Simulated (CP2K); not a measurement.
# MoSe2 under changes of volume

One of the cells (21.829 Å³/atom); the others are scaled copies at fixed shape and fractional positions:

```xyz
3
Lattice="7.1226 0.0000 0.0000 6.3487 3.2287 0.0000 6.3487 1.5216 2.8477" Properties=species:S:1:pos:R:3 pbc="T T T"
Mo   13.2152    3.1673    1.8987
Se    5.0157    1.2021    0.7206
Se    8.2024    1.9659    1.1785
```

Measurements of this composition are mostly on another form, of space group No. 194.

```yaml
Program: CP2K 2026.2
Functional: PBE
Potentials_or_basis: POTENTIAL_UZH Mo GTH-PBE-q14, Se GTH-PBE-q6; TZVP-MOLOPT-PBE-GTH basis
Density_cutoff: 6123 eV
k_mesh: 9 × 9 × 9
Occupations: fermi-dirac, width 0.05 eV
Spin: no spin polarisation
```

```tsv
volume (Å³/atom)	energy over the lowest point (meV/atom)	pressure (GPa)	gap on the mesh (eV)	largest force (eV/Å)
20.519	62.46	11.6	1.23	1.497
20.956	35.21	8.4	1.22	1.110
21.392	16.27	5.5	1.21	0.754
21.829	?	?	?	?
22.265	0.00	0.6	1.17	0.119
22.702	1.24	-1.5	1.15	0.181
23.139	7.88	-3.4	1.13	0.441
```

Problem. What does the run at 21.829 Å³/atom give?

Solution. Energy over the lowest point 4.78 meV/atom; pressure 2.9 GPa; gap on the mesh 1.19 eV; largest force 0.424 eV/Å.

Worked out: A Birch-Murnaghan fit of order 3 (a polynomial in V^(-2/3)) to the other rows has its minimum at 22.39 Å³/atom with B0 = V·E''(V) = 110 GPa and B' = 4.5 at fixed shape and positions, which overstates the stiffness. It gives 4.79 meV/atom at 21.829 Å³/atom, against the run's 4.78, and -dE/dV = 2.9 GPa, against 2.9. A parabola through the other rows of the gap, of slope -0.866 eV per unit of ln V there, gives 1.19 eV, against the run's 1.19.

Energies are extrapolated to zero smearing.

Caveats: an odd mesh through Γ misses points on the zone boundary, where band edges often lie; the basis of atomic orbitals isn't converged, which shifts pressures, moduli and gaps; forces of over 1 eV/Å show positions far from the minimum, so gaps and moduli don't describe the material at rest (some runs). Spin-orbit coupling on Mo, Se is left out.

Time and hardware: 7 timed runs behind this (PBE single point; inputs of 3 atoms) took 3.6 to 4.7 min of wall time each (median 3.9 min), on one thread of Intel Xeon Platinum 8259CL (Skylake/Cascade Lake). Launch command: `OMP_NUM_THREADS=1 cp2k.psmp -i mose2_eos.inp -o mose2_eos.out`. The hosts were shared with other jobs, which can slow a run.
